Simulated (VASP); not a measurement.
Set up this calculation in VASP 6.6.1, as the native input.

```yaml
Task: relaxation of cell and atoms
Functional: PBEsol
Potentials_or_basis: VASP PAW PBE potentials, release 64 (Sn_d, As)
Cutoff: 600 eV
k_mesh: 12 × 12 × 12
Occupations: methfessel-paxton, width 0.1 eV
Spin: no spin polarisation
Further_INCAR_settings: ALGO = Normal; EDIFF = 1e-07; IBRION = 2; EDIFFG = -0.005; NSW = 90; ISIF = 3
```

The structure of SnAs lies in POSCAR:

```
SnAs                                    
1.0
    0.0000000000      2.8576811841      2.8576811841
    2.8576811841      0.0000000000      2.8576811841
    2.8576811841      2.8576811841      0.0000000000
  Sn              As            
     1     1
Direct
     0.0000000000000000    0.0000000000000000    0.0000000000000000
     0.5000000000000000    0.5000000000000000    0.5000000000000000
```

One way to write it, as run:

INCAR

```
PREC = Accurate
ENCUT = 600
EDIFF = 1E-7
ISMEAR = 1
SIGMA = 0.1
LREAL = F
LASPH = T
NELM = 80
ALGO = Normal
ISIF = 3
LWAVE = F
LCHARG = F
GGA = PS
IBRION = 2
NSW = 90
EDIFFG = -0.005
```

KPOINTS

```
Automatic mesh
0
Gamma
  12 12 12
```

Potentials or basis: VASP PAW PBE potentials, release 64 (Sn_d, As).

Run with:

```sh
$ cat potpaw_PBE.64/Sn_d/POTCAR potpaw_PBE.64/As/POTCAR > POTCAR
$ mpirun -np 1 vasp_std > vasp.out
```

It gave:

```json
{"Pressure after relaxing": "0.0 GPa", "Band gap on the k mesh": "none (metal or under the smearing width)"}
```

Caveat: the relaxation stopped at its first step, so nothing moved; the PAW data sets were made with another functional, which shifts forces and pressure a little.

Wall time 24 s on 1 thread of Intel(R) Xeon(R) Platinum 8488C (Sapphire Rapids), on a shared host, peak memory 0.21 GiB.
